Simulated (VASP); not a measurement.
Wanted: the native input for a VASP 6.6.1 run.

```yaml
Task: single point
Functional: PBEsol
Potentials_or_basis: VASP PAW PBE potentials, release 64 (Sn_d, Se, S)
Cutoff: 520 eV
k_mesh: 8 × 8 × 4
Occupations: fermi-dirac, width 0.05 eV
Spin: no spin polarisation
Ladder: free
Further_INCAR_settings: ALGO = Normal; EDIFF = 1e-07; NBANDS = 20
```

The structure of SnSeS lies in POSCAR:

```
SnSeS
1.0
    3.7602027100      0.0000000000      0.0000000000
   -1.8801013550      3.2564310702      0.0000000000
    0.0000000000      0.0000000000      6.3640250100
Sn Se S
1 1 1
Direct
    0.3333333333      0.6666666667      0.0076460600
    0.0000000000      0.0000000000      0.7577104000
    0.6666666667      0.3333333333      0.2346445400
```

The cell comes from a database or a generator and needn't be the stable form of this composition.

One way to write it, as run:

INCAR

```
SYSTEM = SnSeS
PREC = Accurate ; ENCUT = 520
EDIFF = 1E-7 ; ISMEAR = -1
SIGMA = 0.05 ; LREAL = .False.
LASPH = .True. ; NELM = 80
ALGO = Normal ; ISIF = 2
LWAVE = .False. ; LCHARG = .True.
GGA = PS ; LELF = .True.
LVHAR = .True. ; NBANDS = 20
```

KPOINTS

```
regular mesh
0
Gamma
  8 8 4
  0 0 0
```

Potentials or basis: VASP PAW PBE potentials, release 64 (Sn_d, Se, S).

The run is started by

```sh
$ cat potpaw_PBE.64/Sn_d/POTCAR potpaw_PBE.64/Se/POTCAR potpaw_PBE.64/S/POTCAR > POTCAR
$ mpirun -np 1 vasp_std > vasp.out
```

It gave:

* Pressure: -0.7 GPa
* Largest force: 0.063 eV/Å
* Band gap on the k mesh: 0.92 eV, indirect (least direct gap 1.32 eV)

Caveat: the PAW data sets were made with another functional, which shifts forces and pressure a little; spin-orbit coupling is left out, which moves the levels of the heavy elements; this functional lacks dispersion, which binds the layers, so the pressure and a relaxed spacing across them are unreliable.

Run time: 42 s on 1 thread of Intel(R) Xeon(R) Platinum 8488C (Sapphire Rapids), on a shared host, peak memory 0.22 GiB.
